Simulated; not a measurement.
A 3-atom cell of K₂Se (Fm-3m) from a materials database at its r2SCAN geometry, run at 4 levels of theory. Non-magnetic throughout; all numbers are computed.

The LDA input:
```yaml
crystal:
  lattice:
    - [0.0, 3.8404832392, 3.8404832392]
    - [3.8404832392, 0.0, 3.8404832392]
    - [3.8404832392, 3.8404832392, 0.0]
  atoms:
    - { symbol: K, position: [0.25, 0.25, 0.25] }
    - { symbol: K, position: [0.75, 0.75, 0.75] }
    - { symbol: Se, position: [0.0, 0.0, 0.0] }
kpoints:
  mp_grid: { grid: [6, 6, 6] }
  band_path:
    path:
      - [0.0, 0.0, 0.0]
      - [0.5, 0.0, 0.5]
      - [0.625, 0.25, 0.625]
      - [0.375, 0.375, 0.75]
      - [0.5, 0.5, 0.5]
      - [0.5, 0.25, 0.75]
      - [0.0, 0.5, 0.5]
    npoints: 1
hamiltonian:
  xc: lda
scf:
  occupations: { method: fixed }
  n_extra_bands: 4
output:
  forces: true
  stress: true
  eigenvalues: true
```

Main results, then, where recorded, the levels near the gap in eV from the Fermi energy (columns number the bands from 0), one row a point of the path (Γ, X, U, K, L, W, X):
```
Crystal: 3 atoms, lattice volume = 113.289 Å³
Symmetry: 48 space group operations
Space group: Fm-3m (ITA 225)
```
```
Basis set: ecut = 420 eV, 2229 PW (Γ)
Bands: 21, of which v1, the nominal top of the filled ones, is band 17 counted from 1 (16 counted from 0)
k-points: 16 of 216
Free energy (F): -8379.129936 eV
Fermi energy:    2.497983 eV
--- Stress (GPa, compression-positive) ---
       -1.510811       0.000000       0.000000
        0.000000      -1.510811       0.000000
        0.000000       0.000000      -1.510811
  P = ⅓ Tr σ = -1.5108 GPa (-15.108 kbar)
```
```tsv
band_14	band_15	band_16	band_17	band_18	band_19
-0.140	-0.140	-0.140	1.892	5.157	5.157
-0.803	0.000	0.000	3.186	4.737	6.204
-0.600	-0.244	-0.004	3.440	4.940	5.924
-0.600	-0.244	-0.004	3.440	4.940	5.924
-0.697	-0.034	-0.034	4.263	4.506	5.365
-0.422	-0.422	-0.022	3.431	5.333	5.333
-0.803	0.000	0.000	3.186	4.737	6.204
```

The LDA gap is indirect, 1.89 eV (X to Γ), below the direct gap of 2.03 eV at Γ.

r2SCAN. Against the first input these blocks differ (the band path and keys that only write files left aside):
```yaml
hamiltonian:
  xc: r2scan
```

```
Basis set: ecut = 500 eV, 2891 PW (Γ)
Bands: 21, of which v1, the nominal top of the filled ones, is band 17 counted from 1 (16 counted from 0)
k-points: 16 of 216
Free energy (F): -8566.982360 eV
Fermi energy:    2.540412 eV
--- Stress (GPa, compression-positive) ---
        0.008409       0.000000       0.000000
        0.000000       0.008409       0.000000
        0.000000       0.000000       0.008409
  P = ⅓ Tr σ = 0.0084 GPa (0.084 kbar)
```
```tsv
band_14	band_15	band_16	band_17	band_18	band_19
-0.133	-0.133	-0.133	2.544	5.816	5.816
-0.720	0.000	0.000	3.587	5.558	6.998
-0.535	-0.217	-0.003	3.850	5.733	6.703
-0.535	-0.217	-0.003	3.850	5.733	6.703
-0.637	-0.031	-0.031	4.941	5.092	5.975
-0.374	-0.374	-0.021	3.841	6.115	6.115
-0.720	0.000	0.000	3.587	5.558	6.998
```

The r2SCAN gap is indirect, 2.54 eV (X to Γ), below the direct gap of 2.68 eV at Γ. The mean stress is close to zero (0.01 GPa).

r2SCANh. Against the first input these blocks differ (the band path and keys that only write files left aside):
```yaml
kpoints:
  mp_grid: { grid: [4, 4, 4] }
hamiltonian:
  xc: r2scanh
```

```
Basis set: ecut = 500 eV, 2891 PW (Γ)
Bands: 21, of which v1, the nominal top of the filled ones, is band 17 counted from 1 (16 counted from 0)
k-points: 8 of 64
Exchange kernel: α = 0.1000, full range, Wigner–Seitz truncation, v(0) = 12986.4525 eV·Å³, q-mesh 4×4×4
hybrid outer 1: dexx = +2.239e-4 eV, tail = 6.36e-7 eV
hybrid outer 2: dexx = +9.559e-9 eV, tail = 2.15e-9 eV, Δε = 2.64e-4 eV
Free energy (F): -8566.651136 eV
Fermi energy:    2.173742 eV
--- Stress (GPa, compression-positive) ---
       -0.033742       0.000000       0.000000
        0.000000      -0.033742       0.000000
        0.000000       0.000000      -0.033742
  P = ⅓ Tr σ = -0.0337 GPa (-0.337 kbar)
```
```tsv
band_14	band_15	band_16	band_17	band_18	band_19
-0.126	-0.126	-0.126	3.067	6.490	6.490
-0.744	0.000	0.000	4.144	6.175	7.727
-0.553	-0.226	-0.001	4.418	6.353	7.347
-0.553	-0.226	-0.001	4.418	6.353	7.347
-0.662	-0.026	-0.026	5.535	5.660	6.607
-0.386	-0.386	-0.022	4.411	6.756	6.756
-0.744	0.000	0.000	4.144	6.175	7.727
```

The r2SCANh gap is indirect, 3.07 eV (X to Γ), below the direct gap of 3.19 eV at Γ. The mean stress, 0.0 GPa, is small, and the program warns that its thresholds are loose for a hybrid's stress.

Q: Another run on the same cell gave
```
Basis set: ecut = 420 eV, 2229 PW (Γ)
Bands: 42, of which v1, the nominal top of the filled ones, is band 34 counted from 1 (33 counted from 0)
k-points: 8 of 64
hybrid outer 1: dexx = +5.643e-3 eV, tail = 4.29e-5 eV
hybrid outer 2: dexx = +2.652e-7 eV, tail = 1.04e-7 eV, Δε = 4.52e-3 eV
Free energy (F): -8550.437411 eV
Fermi energy:    2.275674 eV
```
```tsv
band_28	band_29	band_30	band_31	band_32	band_33	band_34	band_35	band_36	band_37	band_38	band_39
-0.439	-0.439	-0.116	-0.116	-0.116	-0.116	2.905	2.905	6.361	6.361	6.361	6.361
-0.908	-0.908	-0.183	-0.183	0.000	0.000	4.119	4.119	5.902	5.902	7.558	7.558
-0.731	-0.731	-0.334	-0.334	-0.061	-0.061	4.396	4.396	6.101	6.101	7.126	7.126
-0.731	-0.731	-0.334	-0.334	-0.061	-0.061	4.396	4.396	6.101	6.101	7.126	7.126
-0.813	-0.813	-0.210	-0.210	-0.015	-0.015	5.377	5.377	5.525	5.525	6.465	6.465
-0.642	-0.642	-0.413	-0.413	-0.087	-0.087	4.390	4.390	6.503	6.503	6.547	6.547
-0.908	-0.908	-0.183	-0.183	0.000	0.000	4.119	4.119	5.902	5.902	7.558	7.558
```
Which level of theory and mesh gave it?

A: It is HSE06+SOC, judged by the exchange loop and the size of the gap (a near hybrid could fit too), on 4×4×4; the blocks that differ from the first input, but for the band path:
```yaml
kpoints:
  mp_grid: { grid: [4, 4, 4] }
hamiltonian:
  xc: hse06
scf:
  occupations: { method: fixed }
  n_extra_bands: 8
magnetization:
  noncollinear: true
  spin_orbit: true
output:
  eigenvalues: true
```
The HSE06+SOC gap is indirect, 2.91 eV (X to Γ), below the direct gap of 3.02 eV at Γ.

Small level splittings and stresses of the hybrids carry the error of their coarser meshes.

Totals of different functionals, or with and without spin-orbit coupling, can't be compared.

Only the levels marked +SOC include spin-orbit coupling.

The meshes of the hybrids are coarse, so their gaps aren't converged to the digits shown.

Time and hardware: 7 timed runs behind this (inputs of 3 atoms) needed 1.2 to 38 s of wall time each (median 3.6 s), on 2 threads of AMD EPYC 7R13 (Zen 3), plus one NVIDIA H100 GPU for 2 of the runs. Among them: LDA single point, 1.2 s on 2 threads; r2SCAN single point, 3.4 s on 2 threads; r2SCAN relaxation, 8.6 s on 2 threads; r2SCANh single point, 38 s on one NVIDIA H100 GPU, with 2 threads. Each time covers all that its run computed. The hosts were shared with other jobs. The program was a development build.
